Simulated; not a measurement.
# Y2In: from the listed structure to its properties

An exercise on one series of results from a longer session: the logs are not shown, and one member is left open.

Method: DFT PBE, scalar-relativistic, plane waves, PAW.

**The starting structure**

It takes space group P6_3/mmc (No. 194, hexagonal). The conventional cell has a = 5.370 Å, b = 5.370 Å, c = 6.790 Å, α = 90.00°, β = 90.00°, γ = 120.00°. Y (site symmetry -6m2) has 5 In at 3.10 to 3.40 Å and 6 Y at 3.53 Å as nearest neighbours. Y (site symmetry -3m) has 8 Y at 3.40 to 3.53 Å and 6 In at 3.53 Å as nearest neighbours. In (site symmetry -6m2) has 11 Y at 3.10 to 3.53 Å as nearest neighbours.

Coordinates:

```
CELL_PARAMETERS angstrom
5.37000 0.00000 0.00000
-2.68500 4.65056 0.00000
0.00000 0.00000 6.79000
ATOMIC_POSITIONS crystal
Y 0.33333 0.66667 0.75000
Y 0.66667 0.33333 0.25000
Y 0.00000 0.00000 0.00000
Y 0.00000 0.00000 0.50000
In 0.33333 0.66667 0.25000
In 0.66667 0.33333 0.75000
```

The structure comes from the Crystallography Open Database.

Set-up of the first run:

(A quick probe on a coarse mesh, which set the mesh and smearing, is not shown.)

The input, input.yaml:

```yaml
crystal:
  lattice:
    - [5.3700015509, 0.0, 0.0]
    - [-2.6850007755, 4.6505577615, 0.0]
    - [0.0, 0.0, 6.79]
  atoms:
    - { symbol: "Y", position: [0.3333333333, 0.6666666667, 0.75] }
    - { symbol: "Y", position: [0.6666666667, 0.3333333333, 0.25] }
    - { symbol: "Y", position: [0.0, 0.0, 0.0] }
    - { symbol: "Y", position: [0.0, 0.0, 0.5] }
    - { symbol: In, position: [0.3333333333, 0.6666666667, 0.25] }
    - { symbol: In, position: [0.6666666667, 0.3333333333, 0.75] }
basis:
  ecutwfc: 420
kpoints:
  mp_grid: { grid: [9, 9, 6] }
hamiltonian:
  xc: pbe
scf:
  occupations: { method: gaussian, width: 0.1 }
output:
  forces: true
  stress: true
  eigenvalues: true
relax:
  adjacent_minimum: "off"
  f_tol: 0.005
  max_steps: 80
  cell: { stress_tol: 0.05 }
```

Steps of the session up to this table: Relaxing cell and atoms; Bands, states and charges; Level of theory: r2SCAN; The same geometry with PBE with spin-orbit coupling; The same geometry with PBEsol.

One table of the session follows, with a row left open; its other results are not shown here.

```
                       level  pressure (GPa)
                         PBE             0.0
                      r2SCAN               ?
PBE with spin-orbit coupling            -0.1
                      PBEsol            -2.5
```

**Question.** Estimate the row for r2SCAN.

As computed: pressure (GPa): -0.3. In the column «pressure (GPa)» it lies between PBEsol (-2.5) and PBE with spin-orbit coupling (-0.1).

All at the geometry relaxed with the first.

Wall time of the runs with 6 atoms in the input, where recorded: PBE single point (2 runs), 5.4 s to 2.4 min each; PBE cell relaxation, 81 s; PBEsol single point, 2 min; r2SCAN single point, 3.2 min; PBE single point with spin-orbit coupling, 7.7 min. They ran on one thread of Intel Xeon Platinum 8375C (Ice Lake), where recorded. This isn't a like-for-like benchmark. Some hosts were shared with other jobs. The program was a development build.
